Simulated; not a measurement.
# CsH: further runs on the relaxed cell

An exercise on one series of results from a longer session: the logs are not shown, and one member is left open.

Computed with an electronic-structure code (DFT PBE, scalar-relativistic, plane waves, PAW, unless a step's input says otherwise).

### The starting structure

Symmetry: Fm-3m, No. 225, cubic system. Conventional cell: a = 6.433 Å, b = 6.433 Å, c = 6.433 Å, α = 90.00°, β = 90.00°, γ = 90.00°. Around Cs (site symmetry m-3m) lie 6 H at 3.22 Å. Around H (site symmetry m-3m) lie 6 Cs at 3.22 Å.

As a file:

```
Cs H
1.0
     0.00000    3.21650    3.21650
     3.21650    0.00000    3.21650
     3.21650    3.21650    0.00000
Cs H
1 1
Direct
  0.00000 0.00000 0.00000
  0.50000 0.50000 0.50000
```

This cell was relaxed beforehand with the same method: volume 33.28 Å³/atom, gap on the mesh 2.36 eV.

The first run:

The input, input.yaml:

```yaml
crystal:
  lattice:
    - [0.0, 3.2165042721, 3.2165042721]
    - [3.2165042721, 0.0, 3.2165042721]
    - [3.2165042721, 3.2165042721, 0.0]
  atoms:
    - { symbol: Cs, position: [0.0, 0.0, 0.0] }
    - { symbol: H, position: [0.5, 0.5, 0.5] }
basis:
  ecutwfc: 420
kpoints:
  mp_grid: { grid: [8, 8, 8] }
  band_path:
    path:
      - [[0.0, 0.0, 0.0], [0.5, 0.0, 0.5], [0.625, 0.25, 0.625]]
      - [[0.375, 0.375, 0.75], [0.0, 0.0, 0.0], [0.5, 0.5, 0.5], [0.5, 0.25, 0.75], [0.5, 0.0, 0.5]]
    npoints: 14
hamiltonian:
  xc: pbe
scf:
  occupations: { method: gaussian, width: 0.02 }
  n_extra_bands: 6
output:
  forces: true
  stress: true
  eigenvalues: true
  populations: true
  dos: { projected: true, de: 0.02, nscf_kmesh: { grid: [12, 12, 12] } }
  bader: true
```

On the command line:

```sh
$ dft run input.yaml --threads 1 --pin off --max-ram 2560MiB --backend cpu --events-out ev --progress --plain --runs-dir out
```

Among the steps run: Bands, states and charges; Seeking the band edges over the whole zone; Eigenvalues a small step from each edge; Back to the database's cell; Point at V/V0 = 0.97; The cell scaled to 1.03 of its volume; Volume × 0.94; The cell scaled to 1.06 of its volume; Volume × 0.91; Point at V/V0 = 1.10; Volume × 0.88.

One table of the session follows, with a row left open; its other results are not shown here.

It belongs to the step «Equation of state». 

```
volume (Å³/atom)  energy above the lowest point (meV/atom)  pressure (GPa)  gap on the mesh (eV)
          29.284                                      16.8            1.48                  2.20
          30.283                                       9.0            1.03                  2.25
          31.281                                       3.8            0.64                  2.29
          32.279                                         ?               ?                     ?
          33.278                                       0.0            0.01                  2.36
          34.276                                       0.8           -0.25                  2.39
          35.274                                       3.0           -0.47                  2.41
          36.605                                       7.9           -0.72                  2.43
```

Q: Estimate the row for volume (Å³/atom) = 32.279 from the others.

Worked estimate for «energy above the lowest point (meV/atom)». A straight line through the neighbours (31.281, 3.8) and (33.278, 0.0) gives 3.8 + (0.0 − 3.8) × (32.279 − 31.281) / (33.278 − 31.281) = 1.9; a parabola fitted to 4 rows on both sides gives 0.9.

The run gave: energy above the lowest point (meV/atom): 0.9; pressure (GPa): 0.30; gap on the mesh (eV): 2.33. In «energy above the lowest point (meV/atom)» the line misses by +1.0 and the parabola by 0.0.

Cost: 13 of the runs behind this (inputs of 2 atoms) took 1.3 to 30 s of wall time each (median 1.7 s), on one thread of AMD EPYC 7571 or AMD EPYC 9R14 (Zen 4), where recorded. For example: PBE single point (9 runs), 1.3 to 9.5 s each; PBE cell relaxation, 30 s. This isn't a like-for-like benchmark. Some hosts were shared, so the times are rough. The program was a development build.
